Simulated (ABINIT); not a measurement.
A run of ABINIT 10.8.3 (patched build):

File run.abi:

```
# Pseudopotentials
pp_dirpath "./"
pseudos "As.GGA_PBE-JTH.xml, Ga.GGA_PBE-JTH.xml"

# Structure
acell 7.5467921916 7.5467921915 12.445942596
rprim
     1.0000000000     0.0000000000     0.0000000000
    -0.5000000000     0.8660254038     0.0000000000
     0.0000000000     0.0000000000     1.0000000000
ntypat 2
znucl 33 31
natom 4
typat 1 1 2 2
xred
     0.6666666667     0.3333333333     0.8740159000
     0.3333333333     0.6666666667     0.3740159000
     0.6666666667     0.3333333333     0.4999841000
     0.3333333333     0.6666666667     0.9999841000

# Plane-wave basis
ecut 17.0
pawecutdg 34.0

# k points
kptopt 1
ngkpt 3 3 2
nshiftk 1
shiftk 0.0 0.0 0.0

# Exchange and correlation
ixc 11

# Bands and occupations
nband 34
occopt 3
tsmear 0.05 eV

# SCF cycle
nstep 100
tolvrs 1.0e-9

# Output
iomode 3
prtwf 0
prteig 0
prtebands 0
enunit 2
prtden 1
prtvha 1
prtvclmb 1
prtpot 1
```

Potentials or basis: JTH PAW PBE v2.0.

The run is started by

```console
$ abinit run.abi > log 2>&1
```

Hardware: 1 thread of Arm Neoverse V2, on a shared host.

How long does it take, and how much memory?

Run time: 17 s on 1 thread of Arm Neoverse V2, on a shared host, peak memory 0.13 GiB. Counts: scf iterations 12, k points 6, bands 34, plane waves 2058.
